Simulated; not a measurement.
# Migration of Ag in AlGaN₂

The calculation used DFT PBE, scalar-relativistic, plane waves, PAW. Settings: 420 eV cutoff, 2×2×2 k-mesh, shifted by half a step, Gaussian smearing of 0.02 eV, no spin polarisation.

Host crystal, relaxed:

```yaml
crystal:
  lattice:
    - [3.17222, 0.00000, 0.00000]
    - [-1.58611, 2.74722, 0.00000]
    - [0.00000, 0.00000, 5.14278]
  atoms:
    - { symbol: Al, position: [0.00000, 0.00000, 0.99930] }
    - { symbol: Ga, position: [0.66667, 0.33333, 0.49727] }
    - { symbol: N, position: [0.66667, 0.33333, 0.11166] }
    - { symbol: N, position: [0.00000, 0.00000, 0.62817] }
```

In a supercell of 16 host sites with charge +1, interstitial Ag hops to an equivalent place, moving 3.15 Å between the relaxed ends. Climbing-image nudged elastic band at fixed cell with images 0 (start) to 6 (end), the path measured over all atoms, converged to 0.05 eV/Å; the order of the saddle wasn't checked, and the small cell leaves errors of about a tenth of an eV.

Supercell rows in host cell vectors: 0 -1 1; 0 -1 -1; 2 2 0. Ag was set at (0.312, 0.625, 0.292) of the host cell.

At the relaxed start Ag has 2 N at 2.18 Å, 1 N at 2.26 Å, 1 Al at 2.35 Å, 2 Ga at 2.37 Å, 1 N at 2.50 Å, 1 Ga at 2.52 Å.

Q: How high is the barrier, and where does the atom pass?

A: 1.08 eV at image 3, where Ag has 1 N at 1.94 Å, 1 N at 2.08 Å, 1 Ga at 2.20 Å, 1 Al at 2.35 Å, 2 Ga at 2.63 Å, 2 N at 2.72 Å.

Cost: 1 run of about 6.4 core-minutes, on Arm Neoverse V1 (shared hosts).